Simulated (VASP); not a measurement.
BePd under changes of volume

One of the cells (11.352 Å³/atom); the others are scaled copies at fixed shape and fractional positions:

```
Pd Be
1.0
     2.83163    0.00000    0.00000
     0.00000    2.83163    0.00000
     0.00000    0.00000    2.83163
Pd Be
1 1
Direct
  0.50000 0.50000 0.50000
  0.00000 0.00000 0.00000
```

```yaml
Program: VASP 6.6.1
Functional: PBE
Potentials_or_basis: VASP PAW PBE potentials, release 64 (Pd, Be)
Cutoff: 520 eV
k_mesh: 9 × 9 × 9
Occupations: fermi-dirac, width 0.05 eV
Spin: no spin polarisation
```

```tsv
volume (Å³/atom)	energy over the lowest point (meV/atom)	pressure (GPa)
10.462	40.47	16.4
10.684	21.17	11.4
10.907	8.43	6.9
11.352	0.00	-0.6
11.575	3.13	-3.8
11.797	?	?
```

Problem. What does the run at 11.797 Å³/atom give?

Solution. Energy over the lowest point 10.51 meV/atom; pressure -6.7 GPa.

Worked out: A Birch-Murnaghan fit of order 3 (a polynomial in V^(-2/3)) to the other rows has its minimum at 11.31 Å³/atom with B0 = V·E''(V) = 175 GPa and B' = 4.8. It gives 10.41 meV/atom at 11.797 Å³/atom, against the run's 10.51, and -dE/dV = -6.7 GPa, against -6.7.

Energies are extrapolated to zero smearing.

Run times: 5 timed runs behind this (PBE equation of state; inputs of 2 atoms) needed 5.6 to 6.5 s of wall time each (median 5.9 s), on one MPI rank of Intel Xeon Platinum 8559C (Emerald Rapids). Launch command: `mpirun -np 1 vasp_std > vasp.out`. The hosts were shared with other jobs, which can slow a run.
